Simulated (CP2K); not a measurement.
**Co in CP2K: the effect of starting spin order**

The system is Co.

```
Co
1.0
     4.94400    0.00000    0.00000
    -1.23600    2.14081    0.00000
     0.00000    0.00000    4.02114
Co
4
Direct
  0.33333 0.33333 0.75000
  0.83333 0.33333 0.75000
  0.16667 0.66667 0.25000
  0.66667 0.66667 0.25000
```

Alike in all runs:

* Program: CP2K 2026.2
* Task: single point
* Functional: PBE
* Potentials or basis: POTENTIAL_UZH Co GTH-PBE-q17; DZVP-MOLOPT-PBE-GTH basis
* Density cutoff: 11565 eV
* k mesh: 9 × 9 × 5
* Occupations: fermi-dirac, width 0.05 eV

```tsv
starting spin order	energy over the lowest run (meV/atom)	pressure (GPa)	final net moment (μB)	final largest site moment (μB)
ferromagnetic	0.0	3.9	6.39	1.60
ferromagnetic start, larger moments	0.0	3.9	6.39	1.60
antiferromagnetic	?	?	?	?
non-magnetic	274.9	-7.3	0.00	0.00
spin-polarised from zero moments	274.9	-7.3	0.00	0.00
```

What does the run with starting spin order antiferromagnetic give?

Energy over the lowest run 213.8 meV/atom; pressure 0.2 GPa; final net moment 0.00 μB; final largest site moment 1.25 μB.

Caveats: the basis of atomic orbitals isn't converged, which shifts pressures, moduli and gaps.

Cost: 5 timed runs behind this (PBE single point; inputs of 4 atoms) took 2.2 to 19 min of wall time each (median 3.9 min), on one thread of Arm Neoverse V1. Launch command: `OMP_NUM_THREADS=1 cp2k.psmp -i co_scf.inp -o co_scf.out`. The hosts were shared, so the times are rough.
